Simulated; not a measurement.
Trial inputs on MnPd

All trials start from this input:

```yaml
crystal:
  lattice:
    - [3.11012508, 0.0, 0.0]
    - [0.0, 3.11012508, 0.0]
    - [0.0, 0.0, 3.11012508]
  atoms:
    - { symbol: Mn, position: [0.0, 0.0, 0.0], spin: 4.0 }
    - { symbol: Pd, position: [0.5, 0.5, 0.5], spin: 1.0 }
basis:
  ecutwfc: 420
kpoints:
  mp_grid: { grid: [6, 6, 6] }
hamiltonian:
  xc: pbe
scf:
  occupations: { method: gaussian, width: 0.1 }
  lower_state_search: "off"
output:
  forces: true
  stress: true
  eigenvalues: true
  populations: true
magnetization:
  spin_polarized: true
```

Command:

```bash
dft run input.yaml --threads 1 --pin off --max-ram 1331MiB --backend cpu --events-out ev --progress --plain --runs-dir out
```

The run converges in 15 SCF iterations on 20 irreducible k-points: pressure 1.95 GPa, no gap, cell moment 4.38 μB.

The inputs are trials, many of them unsound on purpose. Their numbers show the effect of the settings and aren't properties of the material. Each trial's input is given as a difference from the reference's; energies are extrapolated to zero smearing where there is one, and pressure is positive in compression.

Trial 1:

```diff
 crystal:
   atoms:
-    - { symbol: Mn, position: [0.0, 0.0, 0.0], spin: 4.0 }
-    - { symbol: Pd, position: [0.5, 0.5, 0.5], spin: 1.0 }
+    - { symbol: Mn, position: [0.0, 0.0, 0.0], spin: 4.33 }
+    - { symbol: Pd, position: [0.5, 0.5, 0.5], spin: 0.37 }
 basis:
+  ecutrho_ratio: 3
 kpoints:
-  mp_grid: { grid: [6, 6, 6] }
+  mp_grid: { kspacing: 0.5 }
```

The run converges in 15 SCF iterations on 10 irreducible k-points: energy 36.0 meV per atom below the reference, pressure 1.21 GPa, no gap, cell moment 4.49 μB. It warns that the density cutoff lies under the recommended one.

Trial 2 (one atom moved):

```diff
 crystal:
   atoms:
-    - { symbol: Mn, position: [0.0, 0.0, 0.0], spin: 4.0 }
-    - { symbol: Pd, position: [0.5, 0.5, 0.5], spin: 1.0 }
+    - { symbol: Mn, position: [0.0, 0.0, 0.0160765238], spin: 4.33 }
+    - { symbol: Pd, position: [0.5, 0.5, 0.5], spin: 0.37 }
 basis:
-  ecutwfc: 420
+  ecutwfc: "17 Ha"
+  ecutrho_ratio: 2
 kpoints:
-  mp_grid: { grid: [6, 6, 6] }
+  mp_grid: { kspacing: 1.2 }
 scf:
+  max_iter: 82
```

The run converges in 18 SCF iterations on 6 irreducible k-points: energy 999 meV per atom above the reference, pressure 17.33 GPa, largest force 0.159 eV/Å, no gap, cell moment 5.25 μB. It warns that the density cutoff lies under the recommended one.

Trial 3:

```diff
 crystal:
   lattice:
-    - [3.11012508, 0.0, 0.0]
-    - [0.0, 3.11012508, 0.0]
-    - [0.0, 0.0, 3.11012508]
+    - [3.11012508, 0.0, 0.0]
+    - [0.0, 3.11012508, 0.0]
+    - [3.11012508, 3.11012508, 0.0]
   atoms:
-    - { symbol: Mn, position: [0.0, 0.0, 0.0], spin: 4.0 }
-    - { symbol: Pd, position: [0.5, 0.5, 0.5], spin: 1.0 }
+    - { symbol: Mn, position: [0.0, 0.0, 0.0], spin: 4.33 }
+    - { symbol: Pd, position: [0.5, 0.5, 0.5], spin: 0.37 }
 hamiltonian:
+  dispersion: d3bjatm
 scf:
-  occupations: { method: gaussian, width: 0.1 }
+  occupations: { method: gaussian, width: 0.22 }
+  max_iter: 53
+relax:
+  adjacent_minimum: "off"
+  f_tol: 0
```

The program refuses the input:

```text
Error: invalid value for `relax.f_tol`: must be finite and > 0; got 0 eV/Å
```

Next try, with these keys changed back:

```diff
-relax:
-  adjacent_minimum: "off"
-  f_tol: 0
```

The program refuses the input:

```text
Error: invalid value for `crystal.lattice`: the lattice is degenerate (Ω = 0 Å³): its volume is under 1e-10 Å³
```

Next try, with these keys changed back:

```diff
 crystal:
   lattice:
-    - [3.11012508, 0.0, 0.0]
-    - [0.0, 3.11012508, 0.0]
-    - [3.11012508, 3.11012508, 0.0]
+    - [3.11012508, 0.0, 0.0]
+    - [0.0, 3.11012508, 0.0]
+    - [0.0, 0.0, 3.11012508]
```

The run converges in 14 SCF iterations on 20 irreducible k-points: pressure -2.07 GPa, no gap, cell moment 4.38 μB.

Trial 4:

```diff
 crystal:
   atoms:
-    - { symbol: Mn, position: [0.0, 0.0, 0.0], spin: 4.0 }
-    - { symbol: Pd, position: [0.5, 0.5, 0.5], spin: 1.0 }
+    - { symbol: Mn, position: [0.0, 0.0, 0.0], spin: 4.33 }
+    - { symbol: Pd, position: [0.5, 0.5, 0.5], spin: 0.37 }
 basis:
-  ecutwfc: 420
+  ecutwfc: 280
 kpoints:
+  band_path: { path: [[0, 0, 0], [0.5, 0, 0], [0.5, 0.5, 0.5]], npoints: 4 }
 scf:
-  occupations: { method: gaussian, width: 0.1 }
+  occupations: { method: methfessel_paxton, width: 0.087 }
```

The run converges in 14 SCF iterations on 20 irreducible k-points: energy 427 meV per atom above the reference, pressure 2.65 GPa, no gap, cell moment 4.38 μB. It warns that the cutoff lies under the recommended one, 420 eV for these potentials; that the state wasn't tested for a lower one.

Trial 5:

```diff
 crystal:
   atoms:
-    - { symbol: Mn, position: [0.0, 0.0, 0.0], spin: 4.0 }
-    - { symbol: Pd, position: [0.5, 0.5, 0.5], spin: 1.0 }
+    - { symbol: Mn, position: [0.0, 0.0, 0.0], spin: 2.0 }
+    - { symbol: Pd, position: [0.5, 0.5, 0.5], spin: 2.0 }
 basis:
-  ecutwfc: 420
+  ecutwfc: "23 Ry"
 magnetization:
+  magnetic_field: 1
```

The run converges in 17 SCF iterations on 20 irreducible k-points: pressure 1.79 GPa, no gap, cell moment 4.38 μB (in the typed magnetic field). It warns that the cutoff lies under the recommended one, 420 eV for these potentials.

Trial 6:

```diff
 crystal:
   atoms:
-    - { symbol: Mn, position: [0.0, 0.0, 0.0], spin: 4.0 }
-    - { symbol: Pd, position: [0.5, 0.5, 0.5], spin: 1.0 }
+    - { symbol: Mn, position: [0.0, 0.0, 0.0], spin: 4.33 }
+    - { symbol: Pd, position: [0.5, 0.5, 0.5], spin: 0.37 }
 kpoints:
-  mp_grid: { grid: [6, 6, 6] }
+  mp_grid: { grid: [2, 2, 2] }
 hamiltonian:
+  hubbard: { sites: [{ species: Mn, l: d, u: 6.1, j: 0.39 }] }
 scf:
-  occupations: { method: gaussian, width: 0.1 }
+  occupations: { method: methfessel_paxton }
```

The run converges in 14 SCF iterations on 4 irreducible k-points: pressure 28.31 GPa, no gap, cell moment 6.00 μB. It warns that the count of filled bands differs between k-points; that the state wasn't tested for a lower one. Under a U the state reached may not be the lowest.

Trial 7 (volume scaled):

```diff
 crystal:
   lattice:
-    - [3.11012508, 0.0, 0.0]
-    - [0.0, 3.11012508, 0.0]
-    - [0.0, 0.0, 3.11012508]
+    - [3.1611198006, 0.0, 0.0]
+    - [0.0, 3.1611198006, 0.0]
+    - [0.0, 0.0, 3.1611198006]
   atoms:
-    - { symbol: Mn, position: [0.0, 0.0, 0.0], spin: 4.0 }
-    - { symbol: Pd, position: [0.5, 0.5, 0.5], spin: 1.0 }
+    - { symbol: Mn, position: [0.0, 0.0, 0.0], spin: 4.33 }
+    - { symbol: Pd, position: [0.5, 0.5, 0.5], spin: 0.37 }
 kpoints:
-  mp_grid: { grid: [6, 6, 6] }
+  mp_grid: { grid: [1, 4, 7] }
```

The run converges in 12 SCF iterations on 12 irreducible k-points: energy 821 meV per atom below the reference, pressure -3.46 GPa, no gap, cell moment 5.14 μB. It warns that the mesh lowers the symmetry.

Trial 8:

```diff
 crystal:
   atoms:
-    - { symbol: Mn, position: [0.0, 0.0, 0.0], spin: 4.0 }
-    - { symbol: Pd, position: [0.5, 0.5, 0.5], spin: 1.0 }
+    - { symbol: Mn, position: [0.0, 0.0, 0.0], spin: 4.33 }
+    - { symbol: Pd, position: [0.5, 0.5, 0.5], spin: 0.37 }
 hamiltonian:
-  xc: pbe
+  xc: revpbe
 scf:
+  max_iter: 100
```

The run converges in 14 SCF iterations on 20 irreducible k-points: pressure 5.21 GPa, no gap, cell moment 4.40 μB.

Trial 9 (one atom moved):

```diff
 crystal:
   atoms:
-    - { symbol: Mn, position: [0.0, 0.0, 0.0], spin: 4.0 }
-    - { symbol: Pd, position: [0.5, 0.5, 0.5], spin: 1.0 }
+    - { symbol: Mn, position: [0.0, 0.0643060954, 0.0], spin: 4.33 }
+    - { symbol: Pd, position: [0.5, 0.5, 0.5], spin: 0.37 }
 basis:
-  ecutwfc: 420
+  ecutwfc: "12 Ha"
 kpoints:
-  mp_grid: { grid: [6, 6, 6] }
+  mp_grid: { grid: [2, 2, 2], shift: [0.07, 0.01, 0.41] }
 hamiltonian:
-  xc: pbe
+  xc: pbesol
+  hubbard:
+    sites: [{ species: Pd, l: d, u: 8.9, j: 0.44 }]
+    projectors: atomic
 scf:
-  occupations: { method: gaussian, width: 0.1 }
+  occupations: { method: fermi_dirac, width: "3000 K" }
```

The run converges in 14 SCF iterations on 8 irreducible k-points: pressure 5.09 GPa, largest force 1.035 eV/Å, no gap, cell moment 4.24 μB. It warns that the cutoff lies under the recommended one, 420 eV for these potentials; that the count of filled bands differs between k-points; that the mesh lowers the symmetry.

Trial 10:

```diff
 crystal:
   atoms:
-    - { symbol: Mn, position: [0.0, 0.0, 0.0], spin: 4.0 }
-    - { symbol: Pd, position: [0.5, 0.5, 0.5], spin: 1.0 }
+    - { symbol: Mn, position: [0.0, 0.0, 0.0], spin: 4.33 }
+    - { symbol: Pd, position: [0.5, 0.5, 0.5], spin: 0.37 }
 basis:
-  ecutwfc: 420
+  ecutwfc: 190
 kpoints:
-  mp_grid: { grid: [6, 6, 6] }
+  mp_grid: { kspacing: 0.5 }
 hamiltonian:
-  xc: pbe
+  xc: r2scan
+  hubbard: { sites: [{ species: Pd, l: d, u: 7.8, j: 1.1 }] }
 scf:
+  n_extra_bands: 5
+  convergence: { dr2_threshold: "1e-6 eV" }
```

The run converges in 14 SCF iterations on 10 irreducible k-points: pressure 16.80 GPa (unreliable at so low a cutoff), no gap, cell moment 4.50 μB. It warns that the cutoff lies under the recommended one, 500 eV for these potentials; that the count of filled bands differs between k-points; that the SCF threshold is loose for the forces; that the bands leave little room for a larger moment; that the state wasn't tested for a lower one; that the SCF threshold is loose for the stress.

Trial 11:

```diff
 crystal:
   atoms:
-    - { symbol: Mn, position: [0.0, 0.0, 0.0], spin: 4.0 }
-    - { symbol: Pd, position: [0.5, 0.5, 0.5], spin: 1.0 }
+    - { symbol: Mn, position: [0.0, 0.0, 0.0], spin: 0.1 }
+    - { symbol: Pd, position: [0.5, 0.5, 0.5], spin: 0.1 }
 kpoints:
-  mp_grid: { grid: [6, 6, 6] }
+  mp_grid: { grid: [2, 1, 1] }
 scf:
+  n_extra_bands: 0
+  convergence: { dr2_threshold: "1e-4 eV" }
+  max_iter: 60
 magnetization:
+  magnetic_field: [0, 0, 10]
```

The program refuses the input:

```text
Error: inconsistent input (magnetization.magnetic_field, magnetization.spin_polarized): is a list, and a spin_polarized run has one axis for its moments and the field — type the one component along it in T, or set noncollinear: true in place of spin_polarized: true
```

Next try, with these keys changed back:

```diff
 crystal:
   atoms:
-    - { symbol: Mn, position: [0.0, 0.0, 0.0], spin: 0.1 }
-    - { symbol: Pd, position: [0.5, 0.5, 0.5], spin: 0.1 }
+    - { symbol: Mn, position: [0.0, 0.0, 0.0], spin: 4.33 }
+    - { symbol: Pd, position: [0.5, 0.5, 0.5], spin: 0.37 }
 magnetization:
-  magnetic_field: [0, 0, 10]
```

The program refuses the input:

```text
Error: inconsistent input (scf.n_extra_bands): n_bands = 17 cannot host the net starting moment |Σ_I m_I| = 4.7000 μB: with N_el = 33 the majority spin channel must hold (N_el + |M|)/2 = 18.8500 electrons at no more than one per band — at least 19 bands (17 bands cap the reachable moment at 2·n_bands − N_el = 1.0000 μB) …
```

Next try, with these keys changed back:

```diff
 scf:
-  n_extra_bands: 0
```

The run converges in 19 SCF iterations on 2 irreducible k-points: energy 1.72 eV per atom below the reference, pressure 0.70 GPa, cell moment 5.00 μB. It warns that the SCF threshold is loose for the forces; that not every printed level is settled; that the SCF threshold is loose for the stress; that the mesh lowers the symmetry.

Trial 12:

```diff
 crystal:
   atoms:
-    - { symbol: Mn, position: [0.0, 0.0, 0.0], spin: 4.0 }
-    - { symbol: Pd, position: [0.5, 0.5, 0.5], spin: 1.0 }
+    - { symbol: Mn, position: [0.0, 0.0, 0.0], spin: 4.33 }
+    - { symbol: Pd, position: [0.5, 0.5, 0.5], spin: 0.37 }
 basis:
-  ecutwfc: 420
+  ecutwfc: 300
 kpoints:
-  mp_grid: { grid: [6, 6, 6] }
+  mp_grid: { grid: [5, 5, 1] }
 scf:
+  mixing: { beta: 0.54 }
+  initial_density: { chi_scale: 0, normalization: atom }
+  max_iter: 20
```

The run converges in 15 SCF iterations on 6 irreducible k-points: energy 762 meV per atom below the reference, pressure 0.66 GPa, gap on the sampled k-points 0.85 eV (the reference is a metal, so it comes from the sampling or the changed settings), cell moment 5.00 μB. It warns that the cutoff lies under the recommended one, 420 eV for these potentials; that the mesh lowers the symmetry.

Wall times with 2 atoms in the input, where recorded: PBE single point (8 runs), 2.7 to 7.3 s each; PBEsol+U single point, 4.6 s; PBE+U single point, 4.6 s; r2SCAN+U single point, 6.3 s; revPBE single point, 6.3 s; PBE+D3(BJ)+ATM single point, 6.8 s. They ran on one thread (processor not recorded). Each time covers all that its run computed. The program was a development build.
